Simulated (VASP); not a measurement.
A run of VASP 6.6.1 is set up as follows.

Contents of INCAR:

```
PREC = Accurate
ENCUT = 520
EDIFF = 1E-7
ISMEAR = 0
SIGMA = 0.1
LREAL = False
LASPH = True
NELM = 100
ALGO = Normal
ISIF = 2
LWAVE = False
LCHARG = False
GGA = PS
NBANDS = 20
```

Contents of KPOINTS:

```
Automatic mesh
0
Gamma
  14 14 14
```

File POSCAR:

```
TiRu
1.0
    3.0459749470      0.0000000000      0.0000000000
    0.0000000000      3.0459749470      0.0000000000
    0.0000000000      0.0000000000      3.0459749470
Ti Ru
1 1
Direct
    0.5000000000      0.5000000000      0.5000000000
    0.0000000000      0.0000000000      0.0000000000
```

Potentials or basis: VASP PAW PBE potentials, release 64 (Ti_sv, Ru_pv).

Run with:

```bash
$ cat potpaw_PBE.64/Ti_sv/POTCAR potpaw_PBE.64/Ru_pv/POTCAR > POTCAR
$ mpirun -np 1 vasp_std > vasp.out
```

Q: What does it give for the band gap on the k mesh?

A: None (metal or under the smearing width).

Q: Predict the pressure.

A: -0.1 GPa.

Caveat: the PAW data sets were made with another functional, which shifts forces and pressure a little.

Timing: the PBEsol single point behind this (2 atoms in its input) took 20 s on one MPI rank of Intel Xeon 6975P-C (Granite Rapids). The host was shared with other jobs.
